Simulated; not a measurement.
The cell is COD entry 1527295, as deposited and not checked against the literature; nothing was relaxed.

ScCuS2: DFT, PBE, all-electron LAPW, scalar-relativistic.

```yaml
crystal:
  lattice:
    - [3.7332988569, 0.0, 0.0]
    - [-1.8666494284, 3.23313165, 0.0]
    - [0.0, 0.0, 6.098]
  atoms:
    - { symbol: Sc, position: [0.0, 0.0, 0.0] }
    - { symbol: Cu, position: [0.3333333333, 0.6666666667, 0.4126] }
    - { symbol: S, position: [0.3333333333, 0.6666666667, 0.776] }
    - { symbol: S, position: [0.6666666667, 0.3333333333, 0.2542] }
kpoints:
  mp_grid: { grid: [10, 10, 6] }
  band_path:
    path:
      - [0.0, 0.0, 0.0]
      - [0.5, 0.0, 0.0]
      - [0.3333333333, 0.3333333333, 0.0]
      - [0.0, 0.0, 0.0]
      - [0.0, 0.0, 0.5]
      - [0.5, 0.0, 0.5]
      - [0.3333333333, 0.3333333333, 0.5]
      - [0.0, 0.0, 0.5]
      - [0.5, 0.0, 0.5]
    npoints: 8
scf:
  occupations: { method: fermi_dirac, width: 0.05 }
hamiltonian:
  xc: pbe
  pseudopotentials: { kind: all_electron, lapw: { basis_error: 0.001 } }
output:
  forces: true
  stress: true
  eigenvalues: true
  fatbands: true
  populations: true
  dos: { projected: true, de: 0.2, e_range: [-14, 8] }
```

Output:

```
Sc: projections on atomic orbitals take those of the free atom 1s2 2s2 2p6 3s2 3p6 3d1 4s2, of charge +0.00 (hamiltonian.pseudopotentials.projection_atoms)
Cu: projections on atomic orbitals take those of the free atom 1s2 2s2 2p6 3s2 3p6 3d10 4s1, of charge +0.00 (hamiltonian.pseudopotentials.projection_atoms)
S: projections on atomic orbitals take those of the free atom 1s2 2s2 2p6 3s2 3p4, of charge +0.00 (hamiltonian.pseudopotentials.projection_atoms)
LAPW: plane waves up to 9.205 Å⁻¹, error target 1.0e-3 eV per atom; small_component_spin mean_spin; S in spheres of 0.987 Å, 14 of its electrons in bands, Dirac shells []; Sc in spheres of 1.229 Å, 17 of its electrons in bands, Dirac shells []; Cu in spheres of 1.229 Å, 19 of its electrons in bands, Dirac shells []
Engine: dft
Pseudopotentials: kind: all_electron
Pseudopotential: Sc, LAPW, valence charge 17, Koelling and Harmon's equation, gaussian nucleus
Pseudopotential: Cu, LAPW, valence charge 19, Koelling and Harmon's equation, gaussian nucleus
Pseudopotential: S, LAPW, valence charge 14, Koelling and Harmon's equation, gaussian nucleus
Functional definition: PBE
  parameter kappa = 0.804
  parameter beta = 0.06672455060314922
  exchange = pbe_x(kappa = kappa, mu = beta*pi^2/3)
  correlation = pbe_c(beta = beta)
Crystal: 4 atoms, lattice volume = 73.604 Å³
Basis set: ecut = 322.8533249313255 eV, 989 PW (Γ), exchange–correlation at level 2
Bands: 39, of which v1, the nominal top of the filled ones, is band 32 counted from 1 (31 counted from 0)
Symmetry: 6 space group operations
Space group: P3m1 (ITA 156), of the structure as read, at distance tolerance 4.2e-5 Å
k-points: 72 of 600 (time reversal used)
Non-local potential: Sc, projectors of the file, none
Non-local potential: Cu, projectors of the file, none
Non-local potential: S, projectors of the file, none
Initial density: superposition of atomic densities (chi_scale 0.1, normalization cell, long waves kept (reshape's long-wave potential 0.08 eV rms))
Initial wavefunctions: plane waves of lowest kinetic energy (no species holds an atomic orbital)
Functional: x = pbe(κ = 0.804, μ = 0.2195149727645171), c = pbe(β = 0.06672455060314922)
iter 1 solved again at ethr=1.43e-2 eV; its pass at ethr=1.00e-1 eV (dr2=9.18e0 eV) is discarded
SCF iter   1: F=—  HF=-87562.525754 eV  |F-HF|=—  |Δ(HF+E_count)|=         —  Δρ=6.69e-2  dr2=9.19e0  ethr=1.43e-2  ⟨swp⟩=2.0  Hψ=18277  notcnv=0
preconditioner: auto → LDOS  [metal: Δε(μ)=0.087 eV  Ē_g=7.434 eV  σ=0.050 eV  W_gap=0.36  n_scr=22 (ndim 8)  ℏωp=22.1 eV  f_vac=0.040  D(μ)=0.68/eV (n_scr^D=2)  β→1.0]
SCF iter   2: F=—  HF=-87563.727169 eV  |F-HF|=—  |Δ(HF+E_count)|=    1.20e0  Δρ=4.58e-2  dr2=2.70e0  ethr=1.43e-2  ⟨swp⟩=3.0  Hψ=9106  notcnv=0
preconditioner: auto → Resta (q_TF=auto, 2.665 Å⁻¹)  ε∞=7.9  [insulator: Δε(μ)=0.625 eV  Ē_g=8.379 eV  σ=0.050 eV  W_gap=1.00  n_scr=22 (ndim 8)  ℏωp=22.1 eV  f_vac=0.084  D(μ)=0.00/eV (n_scr^D=0)  ε∞_Penn≈7.9  β→0.5]
SCF iter   3: F=—  HF=-87560.634644 eV  |F-HF|=—  |Δ(HF+E_count)|=    3.09e0  Δρ=1.56e-2  dr2=5.18e-1  ethr=4.22e-3  ⟨swp⟩=3.0  Hψ=8983  notcnv=0
SCF iter   4: F=—  HF=-87560.360520 eV  |F-HF|=—  |Δ(HF+E_count)|=         —  Δρ=8.09e-3  dr2=6.87e-2  ethr=8.09e-4  ⟨swp⟩=2.8  Hψ=8382  notcnv=0
the basis was enlarged: its passes take 467.5 KiB over the memory plan, 1 of 1 planned eigensolver slots
SCF iter   5: F=—  HF=-87560.356507 eV  |F-HF|=—  |Δ(HF+E_count)|=   4.01e-3  Δρ=3.65e-3  dr2=1.43e-2  ethr=1.07e-4  ⟨swp⟩=2.0  Hψ=8261  notcnv=0
SCF iter   6: F=—  HF=-87560.360665 eV  |F-HF|=—  |Δ(HF+E_count)|=   4.16e-3  Δρ=1.61e-3  dr2=6.51e-3  ethr=2.23e-5  ⟨swp⟩=2.0  Hψ=7841  notcnv=0
iter 7 solved again at ethr=3.58e-7 eV; its pass at ethr=1.02e-5 eV (dr2=2.29e-4 eV) is discarded
SCF iter   7: F=—  HF=-87560.358692 eV  |F-HF|=—  |Δ(HF+E_count)|=   1.97e-3  Δρ=4.30e-4  dr2=2.28e-4  ethr=3.58e-7  ⟨swp⟩=2.0  Hψ=13475  notcnv=0
SCF iter   8: F=—  HF=-87560.358758 eV  |F-HF|=—  |Δ(HF+E_count)|=   6.60e-5  Δρ=1.54e-4  dr2=3.11e-5  ethr=3.57e-7  ⟨swp⟩=3.0  Hψ=8109  notcnv=0
SCF iter   9: F=—  HF=-87560.358771 eV  |F-HF|=—  |Δ(HF+E_count)|=   1.30e-5  Δρ=4.04e-5  dr2=4.40e-6  ethr=4.86e-8  ⟨swp⟩=3.0  Hψ=8300  notcnv=0
SCF iter  10: F=—  HF=-87560.358772 eV  |F-HF|=—  |Δ(HF+E_count)|=   1.73e-7  Δρ=1.55e-5  dr2=2.65e-7  ethr=6.87e-9  ⟨swp⟩=3.0  Hψ=8015  notcnv=0
SCF iter  11: F=-87560.358772 eV  HF=-87560.358772 eV  |F-HF|=3.01e-8  |Δ(HF+E_count)|=   1.84e-7  Δρ=6.46e-6  dr2=6.04e-8  ethr=4.14e-10  ⟨swp⟩=3.0  Hψ=8404  notcnv=0
SCF 1 converged in 11 iterations: F = -87560.358772 eV  dr2 = 6.04e-8
NSCF: frozen V_eff on 65 k-points
SCF converged after 11 iterations
Free energy (F): -87560.358772 eV
Harris-Foulkes:  -87560.358772 eV  (|F-HF|=3.01e-8)
Internal energy: -87560.358768 eV  (E = F + TS)
E sigma→0 (E₀):  -87560.358770 eV
Entropy (-TS):   -0.000003 eV (-0.001 meV/atom)
Fermi energy:    10.054893 eV
--- Per-component energies (eV) ---
  E_band       = -5330.584582
  E_kinetic    = 88609.212579
  E_xc         = -4302.682749
  E_electrostatic = -171866.888598  (all electrons and nuclei)
  E_smearing   = -0.000003  (= −TS)
  E_closure    = 0.000000  (closes the sum)
  E_atoms      = -87538.691133  (free atoms, spherical and without spin; not in F)
  Σ components = -87560.358772   (vs F -87560.358772, Δ=0.00e0)
  Basis errors (estimates in eV, not in F): energy 4.0e-4 per atom: plane waves 3.5e-4 (2.0e-4 summed), levels above the bands 1.4e-52, relativity 4.1e-8, radial functions 4.7e-5, core shells 9.8e-7; eigenvalues (radial functions only) 1.5e-6; not estimated: angular momenta, meshes, grids; target (lapw.basis_error) 1.0e-3; muffin-tin radii S 0.987 Å, Sc 1.229 Å, Cu 1.229 Å
--- Forces (eV/Å), atoms counted from 1 ---
  atom   1  Sc    -0.00000000     0.00000000     0.02489030
  atom   2  Cu    -0.00000000     0.00000000    -0.40794190
  atom   3  S      0.00000000    -0.00000000     0.24854866
  atom   4  S     -0.00000000     0.00000000     0.13454207
  max |Σ_I F_I| component: 3.91e-5 eV/Å
--- Stress (GPa, compression-positive) ---
        0.069761      -0.000000       0.000000
       -0.000000       0.069761      -0.000000
        0.000000      -0.000000       0.029932
  P = ⅓ Tr σ = 0.0565 GPa (0.565 kbar)
--- Band table (eV; the first three rows and the last of 72) ---
  k-point 0: bands = ["-373.4731", "-373.4662", "-373.4662", "-196.1697", "-195.4085", "-140.9534", "-140.9534", "-140.9251", "-140.1995", "-140.1664", "-140.1664", "-102.2504", "-59.6791", "-59.6345", "-59.6345", "-40.2530", "-18.9011", "-18.8228", "-18.8228", "-4.3594", "-2.8515", "3.8391", "5.6555", "5.6555", "6.2749", "7.0891", "7.0891", "7.6867", "7.6867", "9.4734", "9.6251", "9.6251", "11.1777", "11.1777", "11.2279", "12.1470", "12.8363", "12.8363", "14.4555"]
  k-point 1: bands = ["-373.4731", "-373.4662", "-373.4662", "-196.1697", "-195.4085", "-140.9534", "-140.9534", "-140.9251", "-140.1994", "-140.1664", "-140.1664", "-102.2504", "-59.6791", "-59.6345", "-59.6345", "-40.2530", "-18.9012", "-18.8228", "-18.8228", "-4.3173", "-2.9239", "3.9983", "5.6412", "5.6412", "6.2035", "7.1101", "7.1101", "7.7361", "7.7361", "9.0949", "9.5055", "9.5055", "11.1566", "11.1566", "11.3777", "12.4726", "12.9983", "12.9983", "14.5749"]
  k-point 2: bands = ["-373.4731", "-373.4662", "-373.4662", "-196.1697", "-195.4085", "-140.9534", "-140.9534", "-140.9251", "-140.1995", "-140.1664", "-140.1664", "-102.2504", "-59.6791", "-59.6345", "-59.6345", "-40.2530", "-18.9013", "-18.8228", "-18.8228", "-4.2194", "-3.0804", "4.3863", "5.6142", "5.6142", "5.9818", "7.1430", "7.1430", "7.8673", "7.8673", "8.5523", "9.2496", "9.2496", "11.1278", "11.1278", "11.4979", "13.0970", "13.3241", "13.3241", "14.9942"]
  k-point 71: bands = ["-373.4731", "-373.4662", "-373.4662", "-196.1697", "-195.4085", "-140.9534", "-140.9534", "-140.9251", "-140.1995", "-140.1664", "-140.1664", "-102.2504", "-59.6790", "-59.6349", "-59.6348", "-40.2442", "-18.9044", "-18.8834", "-18.8757", "-3.3342", "-2.5791", "3.8133", "4.6078", "5.2486", "5.9652", "6.3655", "6.5365", "7.4420", "7.6179", "8.2027", "8.3273", "8.4765", "11.4113", "11.6291", "12.0439", "12.9646", "13.6093", "15.0214", "15.5545"]
--- Löwdin populations: 4 sites ---
  site symbol       q [e]
     0     Sc     20.1956
     1     Cu     28.3350
     2      S     16.5628
     3      S     16.6682
  spilling = 0.002906 (of n_electrons = 82.000000)
```

populations.tsv:

```
# site	symbol	l	j	q
# orbitals = lowdin
# n_electrons = 82.000000
# spilling = 0.002906
# projection_atom_Sc: 1s2 2s2 2p6 3s2 3p6 3d1 4s2
# projection_atom_Cu: 1s2 2s2 2p6 3s2 3p6 3d10 4s1
# projection_atom_S: 1s2 2s2 2p6 3s2 3p4
0	Sc	0_1S	-	1.999989
0	Sc	0_2S	-	1.999358
0	Sc	0_3S	-	1.979316
0	Sc	0_4S	-	0.480646
0	Sc	1_2P	-	5.999992
0	Sc	1_3P	-	5.995844
0	Sc	2_3D	-	1.740456
1	Cu	0_1S	-	1.999994
1	Cu	0_2S	-	1.999674
1	Cu	0_3S	-	1.991017
1	Cu	0_4S	-	0.577258
1	Cu	1_2P	-	5.999998
1	Cu	1_3P	-	5.999020
1	Cu	2_3D	-	9.768079
2	S	0_1S	-	1.999912
2	S	0_2S	-	1.993852
2	S	0_3S	-	1.735499
2	S	1_2P	-	5.999273
2	S	1_3P	-	4.834292
3	S	0_1S	-	1.999926
3	S	0_2S	-	1.994733
3	S	0_3S	-	1.746365
3	S	1_2P	-	5.999301
3	S	1_3P	-	4.927882
```

The run behind this (4 atoms in its input) took 2.4 min of wall time on one thread (processor not recorded). The program was a development build.
